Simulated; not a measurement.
The system is YSe.

```
Y Se
1.0
     0.00000    2.85150    2.85150
     2.85150    0.00000    2.85150
     2.85150    2.85150    0.00000
Y Se
1 1
Direct
  0.50000 0.50000 0.50000
  0.00000 0.00000 0.00000
```

```yaml
Program: an electronic-structure code
Task: relaxation of cell and atoms
Functional: PBEsol
Potentials_or_basis: JTH PAW
Cutoff: "900 eV (not typed: the program's choice for these potentials)"
k_mesh: 8 × 8 × 8
Occupations: methfessel-paxton, width 0.1 eV
Spin: no spin polarisation
Hubbard_terms: Y d U = 3 eV
```

At the start: volume 23.19 Å³/atom.

Problem. How do energy, volume and symmetry change on relaxing?

Solution. It ends after 4 steps and the volume is 23.67 Å³/atom (+2.1 %); space group Fm-3m (No. 225, to 0.05 Å).

The path:
```csv
step,energy change (eV),largest force (eV/Å),volume (Å³)
1,0.0000,0.0000,46.37
2,-0.0006,0.0000,48.18
3,-0.0041,0.0000,47.33
4,-0.0042,0.0000,47.33
```

Final structure:
```cif
data_structure
_symmetry_space_group_name_H-M 'P 1'
_symmetry_Int_Tables_number 1
_cell_length_a 4.0603
_cell_length_b 4.0603
_cell_length_c 4.0603
_cell_angle_alpha 60.000
_cell_angle_beta 60.000
_cell_angle_gamma 60.000
_cell_volume 47.33
loop_
_atom_site_label
_atom_site_type_symbol
_atom_site_fract_x
_atom_site_fract_y
_atom_site_fract_z
_atom_site_occupancy
Y1 Y 0.50000 0.50000 0.50000 1
Se1 Se 0.00000 0.00000 0.00000 1
```

Caveat: the plane-wave basis is chosen anew once the cell has moved, so the energies of steps on either side of that aren't comparable.

Time and hardware: the PBEsol+U cell relaxation behind this (2 atoms in its input) took 11 s on one thread of Arm Neoverse V1, with a peak memory of 0.46 GiB. Launch command: `dft run input.yaml --threads 1 --pin off --max-ram 2560MiB --backend cpu --events-out ev --progress --plain --runs-dir out`. The host was shared with other jobs. The program was a development build.
